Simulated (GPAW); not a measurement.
SnTe:

```
CELL_PARAMETERS angstrom
0.00000 3.15085 3.15085
3.15085 0.00000 3.15085
3.15085 3.15085 0.00000
ATOMIC_POSITIONS crystal
Te 0.50000 0.50000 0.50000
Sn 0.00000 0.00000 0.00000
```

```yaml
Program: GPAW 26.7.0
Task: relaxation of cell and atoms
Functional: PBEsol
Dispersion: D3
Potentials_or_basis: PAW data sets generated in the run's folder for this functional
Cutoff: 600 eV
Basis: pw
k_mesh: 7 × 7 × 7
Occupations: fermi-dirac, width 0.05 eV
Spin: no spin polarisation
```

At the start: pressure -1.5 GPa; volume 31.28 Å³/atom.

**Question.** Where does the relaxation end?

**Answer.** Over 3 steps the energy falls by 4.9 meV/atom and the volume is 30.24 Å³/atom (-3.3 %); space group Fm-3m (No. 225, to 0.05 Å).

The path:
| step | energy change (eV) | largest force (eV/Å) | pressure (GPa) | volume (Å³) |
| --- | --- | --- | --- | --- |
| 1 | 0.0000 | 0.0000 | -1.53 | 62.56 |
| 2 | -0.0034 | 0.0000 | -1.25 | 62.16 |
| 3 | -0.0098 | 0.0000 | 0.06 | 60.48 |

Final structure:
```
CELL_PARAMETERS angstrom
0.00000 3.11544 3.11544
3.11544 0.00000 3.11544
3.11544 3.11544 0.00000
ATOMIC_POSITIONS crystal
Te 0.50000 0.50000 0.50000
Sn 0.00000 0.00000 0.00000
```

Caveat: the real-space grid changes only in steps as the cell moves.

The PBEsol+D3 cell relaxation behind this (2 atoms in its input) took 73 s of wall time on one thread of Intel Xeon Platinum 8375C (Ice Lake). The host was shared with other jobs.
